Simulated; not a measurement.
Ti as a strained film

These are results of DFT PBE, scalar-relativistic, plane waves, PAW, not measurements. Settings: 420 eV cutoff, 18×18×12 k-mesh, Gaussian smearing of 0.10 eV, no spin polarisation.

Starting point, cell and atoms relaxed:

```
CELL_PARAMETERS angstrom
2.05602 2.05602 0.00000
-2.05602 2.05602 0.00000
0.00000 0.00000 4.11204
ATOMIC_POSITIONS crystal
Ti 0.00000 0.00000 0.00000
Ti 0.50000 0.50000 0.50000
```

The a-b plane is strained alike in both directions, as on a substrate, while c and the atoms relax within the symmetry that the strain leaves. Stress is positive in compression; energies are free energies at the smearing used, per atom. In a metal the modulus and the response of c depend on the k mesh and the smearing, and in simple metals such as Al they can be off by tens of per cent.

| strain (%) | c (Å) | σ in plane (GPa) | ΔE (meV/atom) |
| --- | --- | --- | --- |
| -6.0 | 4.5059 | 4.81 | 32.74 |
| -4.0 | 4.3716 | 3.21 | 14.97 |
| -2.0 | 4.2358 | 1.73 | 3.99 |
| +0.0 | 4.1120 | 0.00 | 0.00 |
| +2.0 | 3.9945 | -1.69 | 3.85 |
| +4.0 | 3.8710 | -2.92 | 14.09 |
| +6.0 | 3.7386 | -3.54 | 27.94 |

Question: Get the biaxial modulus twice, from the stresses and from the energies of the innermost pair.

Answer: From stress: M = −Δσ/Δε = (1.73 − (-1.69)) / 0.040 = 86 GPa. Two in-plane directions each store σε/2, so the energy density is Mε²: M = (mean ΔE)/(V ε²) = 3.92 meV / (17.382 Å³ × 0.020²) × 0.16022 GPa Å³/meV = 90 GPa. The two differ by 6 %: energies of a few meV carry noise.

Question: How well does Mε², with M from the stresses, predict the outermost points?

Answer: 33.4 meV predicted against 32.7 computed at -6.0 %; 33.4 meV predicted against 27.9 computed at +6.0 %. The departures hold terms beyond second order and the noise of the energies.

Question: How does c respond, and up to what thickness can a film with 1 % or 2 % misfit stay coherent on a thick substrate?

Answer: c answers with ε_c = −1.47 ε. In an isotropic solid that ratio is 2ν/(1 − ν), so ν = r/(2 + r) = 0.42. A film of thickness h stores Mε²h per area, 8.6 mJ/m² per nm at 1 %. The Matthews–Blakeslee balance for pure edge misfit dislocations, h = b/(8πf(1 + ν)) × (ln(h/b) + 1), with b taken as the in-plane vector a = 2.91 Å, solved by iteration, gives 2.6 nm at f = 1 % and 0.8 nm at 2 %. This is an isotropic estimate in which the moduli cancel; the real Burgers vector, glide system, anisotropy and slow kinetics can shift it by a factor of a few, mostly upward.

This fcc form isn't the element's structure at ambient conditions.

Wall time of the runs with 2 atoms in the input, where recorded: PBE single point, 7.1 s on one thread of AMD EPYC 7R43 (Zen 3); PBE cell relaxation (6 runs), 30 to 60 s each on one thread of Intel Xeon Platinum 8488C (Sapphire Rapids). Launch command: `dft run input.yaml --threads 1 --pin off --max-ram 2560MiB --backend cpu --events-out ev --progress --plain --runs-dir out`. The times give a sense of scale, and aren't a controlled comparison. The hosts were shared, so the times are rough. The program was a development build.
